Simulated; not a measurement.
W:

```xyz
4
Lattice="2.8097 0.0000 0.0000 0.0000 4.8639 0.0000 0.0000 0.0000 4.9237" Properties=species:S:1:pos:R:3 pbc="T T T"
W     2.2285    4.5567    3.6928
W     0.5811    2.1247    3.6928
W     0.5811    0.3072    1.2309
W     2.2285    2.7391    1.2309
```

This isn't the form of W at room conditions, which is bcc.

Base run:

| Quantity | Value |
| --- | --- |
| Program | unnamed code |
| Functional | r2SCAN |
| Potentials or basis | all-electron LAPW, scalar-relativistic |
| Cutoff | 276 eV (chosen from the basis error) |
| Basis error allowed | 0.002 eV/atom |
| k mesh | 9 × 6 × 6 |
| Occupations | fermi-dirac, width 0.05 eV |
| Spin | no spin polarisation |

Its results: pressure -6.9 GPa; largest force 0.150 eV/Å.

Task: The run is repeated on the same cell with these changes: functional from r2SCAN to LDA. What comes out?

Result: Pressure -15.7 GPa; largest force 0.120 eV/Å.

Wall time of the runs with 4 atoms in the input: LDA band structure, 1.7 min; r2SCAN band structure, 1.8 min. They ran on 2 threads of Arm Neoverse V2. Each time covers all that its run computed. The hosts were shared, and the program was a development build.
